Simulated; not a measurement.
**RuP2 (P2Ru-type): exact exchange against the cheap answer**

Aim: see how the gap and pressure of RuP2 (P2Ru-type) move with the amount and range of exact exchange, and what each run costs.

Method: DFT at several levels, plane waves, PAW.

### Step 1. The system as given

It takes space group Pnnm (No. 58, orthorhombic). The conventional cell has a = 5.113 Å, b = 5.888 Å, c = 2.875 Å, α = 90.00°, β = 90.00°, γ = 90.00°. P (site symmetry m) is surrounded by 1 P at 2.23 Å and 3 Ru at 2.34 to 2.37 Å. Ru (site symmetry 2/m) has 6 P at 2.34 to 2.37 Å in its first shell of neighbours.

Coordinates:

```cif
data_structure
_symmetry_space_group_name_H-M 'Pnnm'
_symmetry_Int_Tables_number 58
_cell_length_a 5.1129
_cell_length_b 5.8877
_cell_length_c 2.8750
_cell_angle_alpha 90.000
_cell_angle_beta 90.000
_cell_angle_gamma 90.000
_cell_volume 86.55
loop_
_atom_site_label
_atom_site_type_symbol
_atom_site_symmetry_multiplicity
_atom_site_Wyckoff_symbol
_atom_site_fract_x
_atom_site_fract_y
_atom_site_fract_z
_atom_site_occupancy
P1 P 4 g 0.16181 0.37247 0.00000 1
Ru1 Ru 2 a 0.00000 0.00000 0.00000 1
```

At PBE, an earlier run found 3.87 GPa for this cell of 14.424 Å³/atom (6×4×8 mesh), gap on the mesh 0.49 eV. The cell is compressed at this level.

All runs below keep this geometry.

Levels to run, all on a 4×2×4 mesh: PBE; PBE0 form (fraction 1/ε∞); r²SCAN0; HSE06 + D3(BJ). Hardware: 4 threads of Arm Neoverse V1, shared host.

### Step 2. PBE

input.yaml

```yaml
crystal:
  lattice:
    - [5.1128861041, 0.0, 0.0]
    - [0.0, 5.8877189725, 0.0]
    - [0.0, 0.0, 2.8749998341]
  atoms:
    - { symbol: P, position: [0.1618078398, 0.372470284, 0.0] }
    - { symbol: P, position: [0.8381921602, 0.627529716, 0.0] }
    - { symbol: P, position: [0.6618078398, 0.127529716, 0.5] }
    - { symbol: P, position: [0.3381921602, 0.872470284, 0.5] }
    - { symbol: Ru, position: [0.0, 0.0, 0.0] }
    - { symbol: Ru, position: [0.5, 0.5, 0.5] }
basis:
  ecutwfc: 420
  ecutrho_ratio: 4
kpoints:
  mp_grid: { grid: [4, 2, 4] }
hamiltonian:
  xc: pbe
scf:
  occupations: { method: gaussian, width: 0.05 }
output:
  forces: true
  stress: true
  eigenvalues: true
  populations: true
  write_density: true
  write_potential: true
  elf: true
  volumetric_format: npy
```

Run with:

```bash
> dft run input.yaml --threads 4 --pin off --max-ram 8192MiB --backend cpu --events-out ev --progress --plain --runs-dir out
```

The program printed, shortened:

```text
Warning: RAYON_NUM_THREADS=4 ignored (pool sized by the plan → 4); use --threads N
[...]
Pseudopotentials: kind: paw
Pseudopotential: P, paw, valence charge 5, recommended cutoff 420 eV (normal), P.paw
Pseudopotential: Ru, paw, valence charge 16, recommended cutoff 420 eV (normal), Ru.paw
Functional definition: PBE
[...]
Crystal: 6 atoms, lattice volume = 86.547 Å³
Basis set: ecut = 420 eV, 1671 PW (Γ), exchange–correlation on 72×80×40 points (8 copies of the dense FFT grid, shifted against one another)
Bands: 32, of which v1, the nominal top of the filled ones, is band 26 counted from 1 (25 counted from 0)
Symmetry: 8 space group operations
Space group: Pnnm (ITA 58), of the structure as read, at distance tolerance 4.4e-5 Å
[...]
  atom   2  P     -0.01042539    -0.00747071     0.00000000
  atom   3  P      0.01042539    -0.00747071     0.00000000
  atom   4  P     -0.01042539     0.00747071     0.00000000
  atom   5  Ru    -0.00000000    -0.00000000     0.00000000
  atom   6  Ru     0.00000000     0.00000000     0.00000000
[...]
--- Stress (GPa, compression-positive) ---
        3.661752       0.000000       0.000000
        0.000000       3.003266       0.000000
        0.000000       0.000000       3.930149
  P = ⅓ Tr σ = 3.5317 GPa (35.317 kbar)
--- Band table (eV; the first three rows and the last of 18) ---
[...]
--- Löwdin populations: 6 sites ---
  site symbol       q [e]
     0      P      4.8953
     1      P      4.8953
     2      P      4.8953
     3      P      4.8953
     4     Ru     15.9551
     5     Ru     15.9551
  spilling = 0.009779 (of n_electrons = 52.000000)
```

Wall time 1.2 s (4 threads of Arm Neoverse V1, shared host); peak memory 0.37 GiB.

In short: volume 14.424 Å³/atom, pressure 3.53 GPa, gap on the mesh 0.49 eV.

Density in a lattice plane of the grid's cell (edges 5.11 and 5.89 Å, at 0.000 of the third edge), which holds P and Ru.

Ten even steps from '0' (0.08 e/Å³) to '9' (10.08 e/Å³):
```
87410000000000000147
43200000000000000013
11000000000000000001
00000000000000000000
00000000000000000000
00000000000000000000
00000000000000000000
00000000000000000000
00000000000000000000
00000000000000000000
00000000000000000000
00000000000000000000
00000000000000000000
00000000000000000000
00000000000000000000
00000000000000000000
11000000000000000001
43100000000000000023
87410000000000000147
99620000000000000269
```
Columns run along the first of these edges and rows up along the second, over one cell in 20 and 20 even steps from the bottom left corner. Atoms in the plane (fractional): P at (0.16, 0.37), P at (0.84, 0.63), Ru at (0.00, 0.00).

ELF in the same plane.

Ten even steps from ' ' (0.01) to '@' (0.91):
```
++****==::--====::..    ..::::::::++##**
**##++::::==++==--..      ..::::::--==++
--==--::--====--::..      ..::======--::
--::::::::--::::....      ::++##%%%%##++
##++--..................::==**%%@@@@@@@@
%%**::..        ......::==****++--==##@@
%%**--..    ........::--++####::    ..++
%%##==::::::::::::::::--**%%%%--    ..**
@@%%##++++++++==--------++##%%**::::**@@
@@@@%%##**####**==------==**####**##%%@@
@@@@**::::**%%##++--------==++++++++##%%
%%**..    --%%%%**--::::::::::::::::==##
%%++..    ::####++--::........    ..--**
%%@@##==--++****==::......        ..::**
##@@@@@@@@%%**==::..................--++
--++##%%%%##++::      ....::::--::::::::
--::--======::..      ..::--====--::--==
**++==--::::::..      ..--==++==::::++##
++**##++::::::::..    ..::====--::==****
..==##++::::----::..  ..::----::::++##==
```
Columns run along the first of these edges and rows up along the second, over one cell in 20 and 20 even steps from the bottom left corner. Atoms in the plane (fractional): P at (0.16, 0.37), P at (0.84, 0.63), Ru at (0.00, 0.00).

Both are smooth fields of the valence electrons: close to the nuclei they are not physical.

Outside the cores ELF peaks at 0.91 on the P–P line, 1.1 Å from P; 0.91 in the shell around P, 0.7 Å from P; 0.83 on the P–Ru line, 0.8 Å from P.

### Step 3. PBE0 form (fraction 1/ε∞)

Edit input.yaml of step 2 so:

```diff
@@ -12,2 +12,3 @@
     - { symbol: Ru, position: [0.5, 0.5, 0.5] }
+  host: atoms
 basis:
@@ -18,5 +19,9 @@
 hamiltonian:
-  xc: pbe
+  xc:
+    exchange: pbe
+    correlation: pbe
+    exx: { coeff: inverse_dielectric }
 scf:
   occupations: { method: gaussian, width: 0.05 }
+  n_extra_bands: 15
 output:
@@ -26,2 +31,3 @@
   populations: true
+  dos: { projected: true, de: 0.02 }
   write_density: true
```

Run with:

```bash
> dft run input.yaml --threads 4 --pin off --max-ram 8192MiB --backend cpu --events-out ev --progress --plain --runs-dir out
```

The program printed:

```text
Warning: output.stress: scf.convergence.dr2_threshold = 1e-7 eV (the SCF's general default) is looser than the 6e-10 eV advised for a printed stress (1e-10 eV for each atom of the cell: 6). What an SCF threshold leaves in a stress goes as its square root, and in the free energy as the threshold itself, and one threshold admits the most on a small cell: of the crystals measured, under no hybrid functional and no lock of the moments, on runs that ended without the residual-converged pass, on stresses that held no estimate of that error, the worst erred by over 100 MPa in a component at 1e-7 eV an atom and by under 5 at 1e-10. Set scf.convergence.dr2_threshold to 6e-10 eV or tighter. The threshold is an SCF's pass mark: one that does not reach it within its budget of iterations ends unconverged, or closes short of it on a stop that the run arms, and scf.convergence.dr2_threshold's page says what that costs each kind of run
Warning: output.stress: scf.exx.energy_threshold = 1e-6 eV is looser than the 6e-8 eV advised for a stress under a hybrid functional (1e-8 eV for each atom of the cell: 6). Every SCF of the exchange loop can meet its threshold on dr2 while the loop round them stops early: no threshold on dr2 bounds what that leaves in the stress. Set scf.exx.energy_threshold to 6e-8 eV or tighter. The threshold is the loop's pass mark: a loop that does not reach it within its budget of cycles ends unconverged, and scf.exx.energy_threshold's page has the law
Warning: RAYON_NUM_THREADS=4 ignored (pool sized by the plan → 4); use --threads N
scf.n_extra_bands = 15 over 26 filled bands (N_el = 52.0): the run solves 41 bands
the fraction of exact exchange is that of a crystal of P4Ru2
Engine: dft, aarch64-unknown-linux-gnu
Pseudopotentials: kind: paw
Pseudopotential: P, paw, valence charge 5, recommended cutoff 420 eV (normal), P.paw
Pseudopotential: Ru, paw, valence charge 16, recommended cutoff 420 eV (normal), Ru.paw
Functional definition: unnamed
  parameter a_1 = 0.25
  exchange = (1 - a_1)*pbe_x + a_1*exact_x
  correlation = pbe_c
  a weight of exact exchange comes from the crystal, and the text's number only plans the run
Solving k-mesh 2×2×4 for the fraction of exact exchange
ε∞ on k-mesh 2×2×4 of a primitive cell, without crystal.supercell, crystal.defects and total_charge: xx 20.2495, yy 21.6667, zz 16.2992; 3/Tr ε∞, of that cell with its empty space = 0.05153279715645932; solved inside the basis of its states, on 8×8×14 points, each entry to 0.1182, at a least direct gap of 1.077 eV
Crystal: 6 atoms, lattice volume = 86.547 Å³
Basis set: ecut = 420 eV, 1671 PW (Γ), exchange–correlation on 72×80×40 points (8 copies of the dense FFT grid, shifted against one another)
Bands: 41, of which v1, the nominal top of the filled ones, is band 26 counted from 1 (25 counted from 0)
Symmetry: 8 space group operations
Space group: Pnnm (ITA 58), of the structure as read, at distance tolerance 4.4e-5 Å
k-points: 18 of 32
Non-local potential: P, projectors of the file, l = 0: 2, l = 1: 2, l = 2: 2
Non-local potential: Ru, projectors of the file, l = 0: 3, l = 1: 2, l = 2: 2, l = 3: 1
PAW form: soft (Blöchl's): semilocal exchange-correlation on the pseudo side does not see the compensation charge
PAW frozen core: P, regenerated for the run's functional, and the local potential with it (the file was generated under x = pbe(κ = 0.804, μ = 0.2195149727645171), c = pbe(β = 0.06672455060314922))
PAW frozen core: Ru, regenerated for the run's functional, and the local potential with it (the file was generated under x = pbe(κ = 0.804, μ = 0.2195149727645171), c = pbe(β = 0.06672455060314922))
PAW one-centre angular grid: P, 110 points (default); XC on 64 Gauss nodes
PAW one-centre angular grid: Ru, 590 points (default); XC on 64 Gauss nodes
Initial density: superposition of atomic densities (neutral atoms: chi_scale 0, normalization atom), corrected by the library's trained network
Initial wavefunctions: pseudopotential atomic-orbital guess
Functional: x = pbe(κ = 0.804, μ = 0.2195149727645171), c = pbe(β = 0.06672455060314922), warm-up for x = 0.9484672028435407 pbe(κ = 0.804, μ = 0.2195149727645171) + 0.05153279715645932 exact, c = pbe(β = 0.06672455060314922)
SCF iter   1: F=—  HF=-14783.896895 eV  |F-HF|=—  |Δ(HF+E_count)|=         —  Δρ=5.68e-3  dr2=1.44e-2  ethr=1.77e-3  ⟨swp⟩=9.9  Hψ=3431  notcnv=0
preconditioner: auto → none  [insulator: Δε(μ)=0.471 eV  Ē_g=10.814 eV  σ=0.050 eV  W_gap=1.00  n_scr=22 (ndim 8)  ℏωp=23.9 eV  f_vac=0.000  D(μ)=0.00/eV (n_scr^D=0)]
SCF iter   2: F=—  HF=-14783.894764 eV  |F-HF|=—  |Δ(HF+E_count)|=   2.13e-3  Δρ=2.26e-3  dr2=1.76e-3  ethr=2.77e-5  ⟨swp⟩=4.5  Hψ=1479  notcnv=0  defer=6
iter 3 solved again at ethr=4.79e-8 eV; its pass at ethr=3.38e-6 eV (dr2=2.49e-5 eV) is discarded
SCF iter   3: F=—  HF=-14783.894823 eV  |F-HF|=—  |Δ(HF+E_count)|=   5.89e-5  Δρ=3.26e-4  dr2=2.43e-5  ethr=4.79e-8  ⟨swp⟩=3.2  Hψ=2814  notcnv=0
SCF iter   4: F=-14783.894842 eV  HF=-14783.894842 eV  |F-HF|=2.59e-7  |Δ(HF+E_count)|=   1.89e-5  Δρ=3.58e-5  dr2=4.36e-7  ethr=4.68e-8  ⟨swp⟩=2.6  Hψ=1234  notcnv=0
SCF 1 stopped early in 4 iterations: F = -14783.894842 eV  dr2 = 4.36e-7
Initial density: handed on by an earlier stage of this run
Initial wavefunctions: those handed on with the density
Functional: x = 0.9484672028435407 pbe(κ = 0.804, μ = 0.2195149727645171) + 0.05153279715645932 exact, c = pbe(β = 0.06672455060314922)
Frozen-core exchange: fock
SCF iter   1: F=—  HF=-14785.079941 eV  |F-HF|=—  |Δ(HF+E_count)|=         —  Δρ=2.34e-3  dr2=3.00e-3  ethr=8.39e-9  ⟨swp⟩=12.9  Hψ=4197  notcnv=1
preconditioner: auto → none  [insulator: Δε(μ)=0.722 eV  Ē_g=11.290 eV  σ=0.050 eV  W_gap=1.00  n_scr=22 (ndim 8)  ℏωp=23.9 eV  f_vac=0.000  D(μ)=0.00/eV (n_scr^D=0)]
SCF iter   2: F=—  HF=-14785.079178 eV  |F-HF|=—  |Δ(HF+E_count)|=   7.63e-4  Δρ=1.25e-3  dr2=1.28e-3  ethr=8.39e-9  ⟨swp⟩=5.0  Hψ=2488  notcnv=0
SCF iter   3: F=—  HF=-14785.079213 eV  |F-HF|=—  |Δ(HF+E_count)|=   3.48e-5  Δρ=1.02e-3  dr2=1.64e-3  ethr=8.39e-9  ⟨swp⟩=5.0  Hψ=2592  notcnv=0
SCF iter   4: F=—  HF=-14785.078973 eV  |F-HF|=—  |Δ(HF+E_count)|=   2.40e-4  Δρ=2.04e-4  dr2=5.38e-5  ethr=8.39e-9  ⟨swp⟩=5.0  Hψ=2178  notcnv=0
SCF iter   5: F=—  HF=-14785.079658 eV  |F-HF|=—  |Δ(HF+E_count)|=   6.85e-4  Δρ=1.99e-4  dr2=9.32e-6  ethr=8.39e-9  ⟨swp⟩=4.1  Hψ=1802  notcnv=0  defer=2
SCF iter   6: F=—  HF=-14785.079656 eV  |F-HF|=—  |Δ(HF+E_count)|=   1.99e-6  Δρ=2.46e-5  dr2=4.81e-7  ethr=8.39e-9  ⟨swp⟩=2.1  Hψ=1212  notcnv=0  defer=1
SCF iter   7: F=-14785.079660 eV  HF=-14785.079660 eV  |F-HF|=2.13e-8  |Δ(HF+E_count)|=   3.79e-6  Δρ=1.76e-5  dr2=6.61e-8  ethr=2.74e-10  ⟨swp⟩=4.4  Hψ=1953  notcnv=0  defer=5
SCF 2 converged in 7 iterations: F = -14785.079660 eV  dr2 = 6.61e-8
  Residual-converged pass: ⟨swp⟩=2.6  Hψ=1208  notcnv=0  max |occ|·‖R‖ = 6.3e-6 eV (tolerance 6.7e-6 eV)  dr2=6.64e-8  dr2_onsite=5.89e-9  max |Δocc| = 6.3e-32
hybrid outer 1: dexx = +6.138e-4 eV, tail = 2.93e-7 eV
Frozen-core exchange: fock
SCF iter   1: F=—  HF=-14785.079662 eV  |F-HF|=—  |Δ(HF+E_count)|=         —  Δρ=2.11e-5  dr2=8.64e-8  ethr=2.82e-9  ⟨swp⟩=7.3  Hψ=1955  notcnv=0
preconditioner: auto → none  [insulator: Δε(μ)=0.726 eV  Ē_g=11.285 eV  σ=0.050 eV  W_gap=1.00  n_scr=22 (ndim 8)  ℏωp=23.9 eV  f_vac=0.000  D(μ)=0.00/eV (n_scr^D=0)]
SCF iter   2: F=-14785.079662 eV  HF=-14785.079662 eV  |F-HF|=4.17e-10  |Δ(HF+E_count)|=   2.11e-8  Δρ=2.72e-6  dr2=1.70e-9  ethr=1.63e-10  ⟨swp⟩=2.0  Hψ=1206  notcnv=0
SCF 3 converged in 2 iterations: F = -14785.079662 eV  dr2 = 1.70e-9
  Residual-converged pass: ⟨swp⟩=4.0  Hψ=1825  notcnv=0  max |occ|·‖R‖ = 7.6e-7 eV (tolerance 7.7e-7 eV)  dr2=1.73e-9  dr2_onsite=3.26e-10  max |Δocc| = 3.1e-33
hybrid outer 2: dexx = +9.414e-10 eV, tail = 4.03e-9 eV, Δε = 9.58e-5 eV (about 1.45e-5 eV left of the loop's levels), ΔF = 1.76e-5 eV/Å (tail 1.37e-4)
hybrid SCF converged: 2 outer / 9 inner (+4 warm-up), last move |dexx| = 9.41e-10 eV, tail = 4.03e-9 eV
Stability not checked: this state was not tested for a lower state beside it, because the functional holds exact exchange (a hybrid, or Hartree-Fock), whose exchange loop this test does not read (fock_operator; see scf.lower_state_search)
Free energy (F): -14785.079662 eV
Frozen-core exchange: fock
Harris-Foulkes:  -14785.079662 eV  (|F-HF|=4.17e-10)
Internal energy: -14785.079662 eV  (E = F + TS)
E sigma→0 (E₀):  -14785.079662 eV
Fermi energy:    14.092416 eV
--- Per-component energies (eV) ---
  E_band       = -266.735371
  E_kinetic    = 1320.179215
  E_local      = -4206.809817  (includes V_loc(G=0)·N_el)
  E_nonlocal   = 817.201169
  E_hartree    = 1513.908125
  E_xc         = -603.088972
  E_vxc        = -695.199468  (∫ρ·V_xc dr)
  E_exx        = -33.955882  (= α·E_x^exact, valence–valence)
  E_paw        = -9195.024980  (= ΣΔE_a)
  E_vpaw       = -462.010546  (= ΣTr[D̂ρ^β])
  E_aug_tail   = -0.000357  (compensation charges beyond the density's cutoff)
  E_ewald      = -4397.224817
  E_core_change = -0.263347  (= ΣΔE_core)
  E_smearing   = -0.000000  (= −TS)
  E_closure    = -0.000000  (closes the sum)
  Σ components = -14785.079662   (vs F -14785.079662, Δ=-1.82e-12)
--- Forces (eV/Å), atoms counted from 1 ---
  atom   1  P      0.03997752     0.04187910     0.00000000
  atom   2  P     -0.03997752    -0.04187910     0.00000000
  atom   3  P      0.03997752    -0.04187910     0.00000000
  atom   4  P     -0.03997752     0.04187910     0.00000000
  atom   5  Ru    -0.00000000    -0.00000000     0.00000000
  atom   6  Ru     0.00000000    -0.00000000     0.00000000
  max |Σ_I F_I| component: 1.39e-17 eV/Å
--- Stress (GPa, compression-positive) ---
        2.002948       0.000000       0.000000
        0.000000       1.879373       0.000000
        0.000000       0.000000       2.495069
  P = ⅓ Tr σ = 2.1258 GPa (21.258 kbar)
--- Band table (eV; the first three rows and the last of 18) ---
  k-point 0: bands = ["-59.4815", "-59.4814", "-29.3547", "-29.3513", "-29.1787", "-29.1773", "-29.0577", "-29.0520", "-0.6365", "1.2985", "3.7768", "4.3856", "6.9500", "8.1033", "8.6669", "9.5030", "9.9370", "10.7437", "10.7840", "11.3904", "11.6032", "11.6646", "12.4222", "12.8819", "13.0770", "13.3318", "15.5574", "17.1356", "17.5151", "18.0393", "18.8303", "19.9530", "20.7723", "20.9312", "21.2020", "21.8551", "23.4200", "24.2464", "24.4307", "24.5109", "24.9085"]
  k-point 1: bands = ["-59.4680", "-59.4680", "-29.3360", "-29.3355", "-29.3349", "-29.3325", "-29.0422", "-29.0382", "0.3730", "2.1163", "4.2962", "4.6730", "7.9148", "8.6560", "9.1685", "9.4782", "9.5395", "9.9238", "10.2098", "10.7774", "11.3126", "12.2371", "12.2661", "12.4060", "12.6649", "12.8265", "14.4553", "14.8344", "17.1742", "17.2290", "17.8832", "19.4184", "19.8981", "20.5105", "20.7676", "22.0867", "23.0703", "23.8478", "24.1395", "24.6519", "25.1870"]
  k-point 2: bands = ["-59.4547", "-59.4547", "-29.4915", "-29.4915", "-29.3136", "-29.3136", "-29.0249", "-29.0249", "2.6282", "2.6282", "4.9035", "4.9035", "7.2453", "7.2453", "8.6890", "8.6890", "9.8356", "9.8356", "11.0219", "11.0219", "11.1181", "11.1181", "12.6310", "12.6310", "12.7697", "12.7697", "15.2153", "15.2153", "17.1401", "17.1401", "17.6706", "17.6706", "18.4949", "18.4949", "19.8333", "19.8333", "23.3444", "23.3444", "23.7857", "23.7857", "25.3848"]
  k-point 17: bands = ["-59.4548", "-59.4548", "-29.4912", "-29.4912", "-29.3134", "-29.3134", "-29.0256", "-29.0256", "2.5319", "2.5319", "5.5006", "5.5006", "7.2814", "7.2814", "8.2009", "8.2009", "9.5342", "9.5342", "10.0915", "10.0915", "11.6414", "11.6414", "12.1015", "12.1015", "13.4121", "13.4121", "15.6145", "15.6145", "16.7872", "16.7872", "18.9333", "18.9333", "19.4075", "19.4075", "20.8084", "20.8084", "21.3446", "21.3446", "22.6515", "22.6515", "24.0327"]
--- Löwdin populations: 6 sites ---
  site symbol       q [e]
     0      P      4.8934
     1      P      4.8934
     2      P      4.8934
     3      P      4.8934
     4     Ru     15.9573
     5     Ru     15.9573
  spilling = 0.009841 (of n_electrons = 52.000000)
```

Run time: 62 s. Hardware: 4 threads of Arm Neoverse V1, shared host; peak memory 1.4 GiB.

In short: volume 14.424 Å³/atom, pressure 2.13 GPa, mesh gap 0.73 eV.

The program took the fraction 0.052 from ε∞ = 19.41 (mean of the diagonal).

Counts of states by energy window, in eV from the valence-band top:

| from | to | total | Ru 4d | P 3p | P 3s |
| --- | --- | --- | --- | --- | --- |
| -7 | -6 | 1.69 | 0.46 | 1.11 | 0.05 |
| -6 | -5 | 3.09 | 0.97 | 1.88 | 0.09 |
| -5 | -4 | 3.76 | 1.76 | 1.73 | 0.14 |
| -4 | -3 | 4.94 | 2.20 | 2.34 | 0.18 |
| -3 | -2 | 5.04 | 3.10 | 1.56 | 0.21 |
| -2 | -1 | 5.75 | 3.45 | 1.92 | 0.17 |
| -1 | 0 | 3.72 | 2.03 | 1.45 | 0.11 |
| 0 | 1 | 0.02 | 0.01 | 0.01 | 0.00 |
| 1 | 2 | 2.28 | 1.16 | 0.95 | 0.10 |
| 2 | 3 | 1.58 | 0.58 | 0.77 | 0.15 |
| 3 | 4 | 4.03 | 1.31 | 1.89 | 0.46 |

The projection uses the shells of the potentials' files: it has no valence p orbitals on Ru, so such weight is missing from the shares.

Density in a lattice plane of the grid's cell (edges 5.11 and 5.89 Å, at 0.000 of the third edge), which holds P and Ru.

Ten even steps from '0' (0.08 e/Å³) to '9' (10.07 e/Å³):
```
87410000000000000147
44200000000000000013
11000000000000000001
00000000000000000000
00000000000000000000
00000000000000000000
00000000000000000000
00000000000000000000
00000000000000000000
00000000000000000000
00000000000000000000
00000000000000000000
00000000000000000000
00000000000000000000
00000000000000000000
00000000000000000000
11000000000000000001
43100000000000000024
87410000000000000147
99620000000000000269
```
Columns run along the first of these edges and rows up along the second, over one cell in 20 and 20 even steps from the bottom left corner. Atoms in the plane (fractional): P at (0.16, 0.37), P at (0.84, 0.63), Ru at (0.00, 0.00).

ELF in the same plane.

Values, 12 rows by 10 columns:
```
0.61 0.56 0.24 0.48 0.29 0.08 0.08 0.22 0.26 0.52
0.24 0.25 0.31 0.39 0.21 0.07 0.06 0.32 0.57 0.32
0.70 0.28 0.14 0.14 0.11 0.10 0.21 0.59 0.82 0.90
0.74 0.27 0.05 0.08 0.13 0.19 0.49 0.65 0.01 0.19
0.84 0.54 0.30 0.31 0.25 0.28 0.56 0.78 0.07 0.28
0.91 0.81 0.62 0.72 0.44 0.31 0.44 0.72 0.62 0.81
0.84 0.28 0.07 0.78 0.56 0.28 0.25 0.31 0.30 0.54
0.74 0.19 0.01 0.65 0.49 0.19 0.13 0.08 0.05 0.27
0.70 0.90 0.82 0.59 0.21 0.10 0.11 0.14 0.14 0.28
0.24 0.32 0.57 0.32 0.06 0.07 0.21 0.39 0.31 0.25
0.61 0.52 0.26 0.22 0.08 0.08 0.29 0.48 0.24 0.56
0.13 0.64 0.25 0.34 0.19 0.08 0.19 0.34 0.25 0.64
```
Columns run along the first of these edges and rows up along the second, over one cell in 10 and 12 even steps from the bottom left corner. Atoms in the plane (fractional): P at (0.16, 0.37), P at (0.84, 0.63), Ru at (0.00, 0.00).

Both are smooth fields of the valence electrons: close to the nuclei they are not physical.

Outside the cores ELF peaks at 0.91 on the P–P line, 1.1 Å from P; 0.91 in the shell around P, 0.7 Å from P; 0.83 on the P–Ru line, 0.8 Å from P.

(Part 1 of 3 ends here.)
